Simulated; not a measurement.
Write the native input for the program that does the following.

| Quantity | Value |
| --- | --- |
| Task | single point |
| Functional | PBEsol |
| Potentials or basis | all-electron LAPW, scalar-relativistic |
| Cutoff | 316 eV (chosen from the basis error) |
| Basis error allowed | 0.001 eV/atom |
| k mesh | 10 × 10 × 8 |
| Occupations | fermi-dirac, width 0.05 eV |
| Spin | no spin polarisation |

The system is NbB2.

```
Nb B
1.0
     3.08600    0.00000    0.00000
    -1.54300    2.67255    0.00000
     0.00000    0.00000    3.30600
Nb B
1 2
Cartesian
  0.0032 -0.0156 0.0345
  1.5285 0.8822 1.6358
  0.0390 1.7519 1.7127
```

The cell isn't the ideal one: atoms moved at random, drawn with an rms of 0.05 Å.

The input as run:

input.yaml

```yaml
crystal:
  lattice:
    - [3.086, 0.0, 0.0]
    - [-1.543, 2.6725543961, 0.0]
    - [0.0, 0.0, 3.306]
  atoms:
    - { symbol: Nb, position: [-0.001893, -0.005831, 0.010435] }
    - { symbol: B, position: [0.660358, 0.330092, 0.494811] }
    - { symbol: B, position: [0.340396, 0.655526, 0.518055] }
kpoints:
  mp_grid: { grid: [10, 10, 8] }
scf:
  occupations: { method: fermi_dirac, width: 0.05 }
hamiltonian:
  xc: pbesol
  pseudopotentials: { kind: all_electron, lapw: { basis_error: 0.001 } }
output:
  forces: true
  stress: true
  eigenvalues: true
  populations: true
```

Potentials or basis: all-electron LAPW, scalar-relativistic.

Launch:

```sh
$ dft run input.yaml --threads 2 --pin off --max-ram 8192MiB --backend cpu --events-out ev --progress --plain --runs-dir out
```

It gave:

| Property | Result |
| --- | --- |
| Pressure | 1.0 GPa |
| Largest force | 0.931 eV/Å |
| Band gap on the k mesh | none (metal or under the smearing width) |
| Loewdin charges | Nb +0.61; B -0.29 e |

It took 69 s on 2 threads of Arm Neoverse V1 (shared host), peak memory 0.8 GiB.
